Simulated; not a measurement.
Runs of the program on Sb. The typed cell holds 1 atom: a = 3.459 Å, b = 3.554 Å, c = 3.342 Å, α = 58.62°, β = 55.56°, γ = 54.87°. This isn't the form of Sb at room conditions, which is rhombohedral.

```tsv
task	level	spin	cell	k mesh	cutoff (eV)	points for each segment of the path	gap on the mesh (eV)	pressure (GPa)	relaxed volume (Å³/atom)
relaxation of cell and atoms	HSE03	off	relaxed from: cell sheared at random, sigma 0.03, atoms nudged by 0.01 Å	5 × 5 × 5	420	-	none	0.0	(a)
single point	B3LYP	off	cell sheared at random, sigma 0.03, atoms nudged by 0.01 Å	5 × 5 × 5	420	-	none	5.6	-
single point	HF	off	cell sheared at random, sigma 0.03, atoms nudged by 0.01 Å	5 × 5 × 5	420	-	none	5.8	-
band structure	HSEsol	off	cell sheared at random, sigma 0.03, atoms nudged by 0.01 Å	5 × 5 × 5	420	4	none	(b)	-
single point	PBE0	SOC, no magnetisation	cell sheared at random, sigma 0.03, atoms nudged by 0.01 Å	4 × 4 × 4	420	-	none	-2.2	-
single point	PBE0	off	cell sheared at random, sigma 0.03, atoms nudged by 0.01 Å	5 × 5 × 5	420	-	none	0.2	-
single point	r2SCANh	off	cell sheared at random, sigma 0.03, atoms nudged by 0.01 Å	5 × 5 × 5	500	-	none	1.1	-
relaxation of cell and atoms	B3LYP	off	relaxed from: cell sheared at random, sigma 0.03, atoms nudged by 0.01 Å	5 × 5 × 5	420	-	none	0.0	(c)
relaxation of cell and atoms	HSEsol	off	relaxed from: cell sheared at random, sigma 0.03, atoms nudged by 0.01 Å	5 × 5 × 5	420	-	none	0.0	25.96
relaxation of cell and atoms	HSE06	off	relaxed from: cell sheared at random, sigma 0.03, atoms nudged by 0.01 Å	5 × 5 × 5	420	-	none	0.0	28.99
band structure	HSE03	off	cell sheared at random, sigma 0.03, atoms nudged by 0.01 Å	5 × 5 × 5	420	4	none	0.5	-
band structure	HSE06	off	cell sheared at random, sigma 0.03, atoms nudged by 0.01 Å	5 × 5 × 5	420	4	none	0.2	-
```

Alike in all rows: potentials or basis built-in PAW; smearing fermi-dirac 0.05 eV; the mesh is coarse, so values aren't converged.

Q: Estimate the missing entries.

A: (a) 29.15; (b) -1.6; (c) 31.10.

Caveats: all runs use coarse meshes; the PAW data sets come from PBE, with cores solved anew for the run's functional, which leaves a small shift of forces and pressure; the thresholds are loose for stress (some runs); the plane-wave basis is chosen anew once the cell has moved, so the energies of steps on either side of that aren't comparable (some runs); spin-orbit coupling is left out, which moves the levels of the heavy elements (some runs); the volume moved by over 15 % (some runs).

A k mesh can miss the band edges, and rows without SOC leave out spin-orbit coupling on Sb.

A gap of «none» marks a metal or a gap under the smearing width.

Time and hardware: 12 timed runs behind this needed 7.6 s to 5.9 min of wall time each (median 48 s), on 2 threads of various AMD EPYC, Arm Neoverse and Intel Xeon processors, plus one NVIDIA H100 GPU for 9 of the runs. For example: r2SCANh single point, 7.6 s on one NVIDIA H100 GPU, with 2 threads; PBE0 single point, 26 s on one NVIDIA H100 GPU, with 2 threads; HSE03 band structure, 38 s on one NVIDIA H100 GPU, with 2 threads; PBE0 single point with spin-orbit coupling, 74 s on 2 threads; HSEsol band structure, 2.7 min on 2 threads; B3LYP cell relaxation, 5.9 min on one NVIDIA H100 GPU, with 2 threads. Each time covers all that its run computed. The hosts were shared with other jobs. The program was a development build.
